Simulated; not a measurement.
A 10-atom cell of KRb₂InF₆ from a published structure, relaxed with r2SCAN. Space group I4/m (No. 87), tetragonal; a = 6.349 Å, c = 9.261 Å in the conventional setting, 18.66 Å³ an atom. K is surrounded by 6 F at 2.54–2.55 Å; Rb is surrounded by 8 F at 2.87–3.18 Å; In is surrounded by 6 F at 2.08–2.09 Å; F is surrounded by 1 In at 2.08 Å and 1 K at 2.55 Å and 2 Rb at 2.87 Å; F is surrounded by 1 In at 2.09 Å and 1 K at 2.54 Å and 4 Rb at 3.18 Å.

```yaml
crystal:
  lattice:
    - [-3.17437, 3.17437, 4.63034]
    - [3.17437, -3.17437, 4.63034]
    - [3.17437, 3.17437, -4.63034]
  atoms:
    - { symbol: K, position: [0.50000, 0.50000, 0.00000] }
    - { symbol: Rb, position: [0.75000, 0.25000, 0.50000] }
    - { symbol: Rb, position: [0.25000, 0.75000, 0.50000] }
    - { symbol: In, position: [0.00000, 0.00000, 0.00000] }
    - { symbol: F, position: [0.28525, 0.83956, 0.12481] }
    - { symbol: F, position: [0.83956, 0.71475, 0.55431] }
    - { symbol: F, position: [0.71475, 0.16044, 0.87519] }
    - { symbol: F, position: [0.16044, 0.28525, 0.44569] }
    - { symbol: F, position: [0.22521, 0.22521, 0.00000] }
    - { symbol: F, position: [0.77479, 0.77479, 0.00000] }
```

3 runs of the program on this cell differ in the functional (and in the settings that go with it). Levels are in eV from each run's valence top; v1 is the last filled band, c1 the first empty one.

Run A, mean stress +0.8 GPa (compression positive):
```
point     v2     v1     c1     c2
    Γ  -0.22  -0.18   8.40  11.80
    X  -0.23  -0.16  10.05  11.36
    P  -0.17  -0.08  10.14  11.74
```

Run B, mean stress +2.8 GPa (compression positive):
```
point     v2     v1    c1    c2
    Γ  -0.11  -0.11  5.63  9.08
    X  -0.12  -0.09  7.07  8.61
    P  -0.12  -0.09  7.15  8.98
```

Run C, mean stress +0.8 GPa (compression positive):
```
point     v2     v1    c1     c2
    Γ  -0.22  -0.18  7.63  11.02
    X  -0.22  -0.16  9.27  10.58
    P  -0.17  -0.08  9.36  10.96
```

**Question.** Match the runs to PBE, HSE06, PBE0.

**Answer.** A is PBE0, B is PBE, C is HSE06. In order of the gap: PBE 5.63, HSE06 7.63, PBE0 8.40 eV.

Spin-unpolarised calculation; the starting structure is a published one, and the numbers are computed.

No spin-orbit coupling is included; it can move band edges with weight on the heavy atoms by tenths of an eV.

The stress of a hybrid is loosely converged in these runs.

The meshes of the hybrids are coarse, so their gaps aren't converged to the digits shown.

Wall-clock times with 10 atoms in the input: PBE band structure, 12 s on 2 threads; PBE relaxation, 55 s on 2 threads; r2SCAN relaxation, 58 s on 2 threads; PBE0 single point, 61 s on one NVIDIA H100 GPU, with 2 threads; HSE06 single point, 87 s on one NVIDIA H100 GPU, with 2 threads. They ran on 2 threads of AMD EPYC 7R13 (Zen 3), plus one NVIDIA H100 GPU for 2 of the runs. This isn't a like-for-like benchmark. The hosts were shared with other jobs. The program was a development build.
